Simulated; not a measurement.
AlIr: the effect of functional

The system is AlIr.

```xyz
2
Lattice="3.0340 0.0000 0.0000 0.0000 3.0340 0.0000 0.0000 0.0000 3.0340" Properties=species:S:1:pos:R:3 pbc="T T T"
Ir    1.5170    1.5170    1.5170
Al    0.0000    0.0000    0.0000
```

The cell comes from a database or a generator and needn't be the stable form of this composition.

The cell isn't the ideal one: volume scaled by 1.04.

Alike in all runs:

* Program: an electronic-structure code
* Task: single point
* Potentials or basis: all-electron LAPW, scalar-relativistic
* Cutoff: 239 eV (chosen from the basis error)
* Basis error allowed: 0.001 eV/atom
* k mesh: 9 × 9 × 9
* Occupations: fermi-dirac, width 0.05 eV
* Spin: no spin polarisation

| functional | pressure (GPa) |
| --- | --- |
| LDA | -14.5 |
| PBEsol | ? |
| r2SCAN | -9.3 |

Q: What does the run with functional PBEsol give?

A: Pressure -10.0 GPa.

Runs at the PBE level aren't shown here.

Wall-clock times with 2 atoms in the input: LDA single point, 8.7 s; PBEsol single point, 9.1 s; r2SCAN single point, 11 s. They ran on one thread of Intel Xeon at 2.7 GHz. Each time covers all that its run computed. The hosts were shared, so the times are rough. The program was a development build.
